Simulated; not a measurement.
# Single run: AlBW

The command:

```bash
dft run input.yaml --threads 1 --pin off --max-ram 2560MiB --backend cpu --events-out ev --progress --plain --runs-dir out
```

Input:

```yaml
crystal:
  lattice:
    - [3.231279, 0.0, 0.0]
    - [1.61564, -7.017405, 0.0]
    - [0.0, 0.0, -3.130756]
  atoms:
    - { symbol: W, position: [0.91002, 0.17996, 0.75] }
    - { symbol: W, position: [0.08998, 0.82004, 0.25] }
    - { symbol: Al, position: [0.30058, 0.39884, 0.25] }
    - { symbol: Al, position: [0.69942, 0.60116, 0.75] }
    - { symbol: B, position: [0.4645, 0.071, 0.25] }
    - { symbol: B, position: [0.5355, 0.929, 0.75] }
  symmetry: { tolerance: 0.0003 }
kpoints:
  mp_grid: { grid: [6, 6, 6], shift: [0, 0, 0] }
magnetization:
  spin_polarized: false
scf:
  occupations: { method: fermi_dirac }
  max_iter: 60
hamiltonian:
  pseudopotentials: { kind: paw }
  xc: r2scan
  hubbard: { sites: [{ species: Al, l: f, u_eff: 4.0 }] }
basis:
  ecutwfc: 500
output:
  forces: true
  stress: true
  eigenvalues: true
```

Origin of the cell: a database entry, scaled a little.

Output:

```
Error: inconsistent input (hamiltonian.hubbard.sites[].l, hamiltonian.hubbard.sites[].shell): the file of Al doesn't list 4f, and it can't be added: PBE doesn't bind the shell 4f of the free atom, whose level lies at +1.02 eV. Type an atom or ion with it (hamiltonian.pseudopotentials.projection_atoms), take another file or name another shell
```

Question: Why did it fail?

Answer: It holds a U on a shell that isn't there: `hamiltonian.hubbard` typed as { sites: [{ species: Al, l: f, u_eff: 4.0 }] }. The program refused the input.

Cost: the run behind this (6 atoms in its input) lasted 0.29 s of wall time on one thread (processor not recorded). The program was a development build.
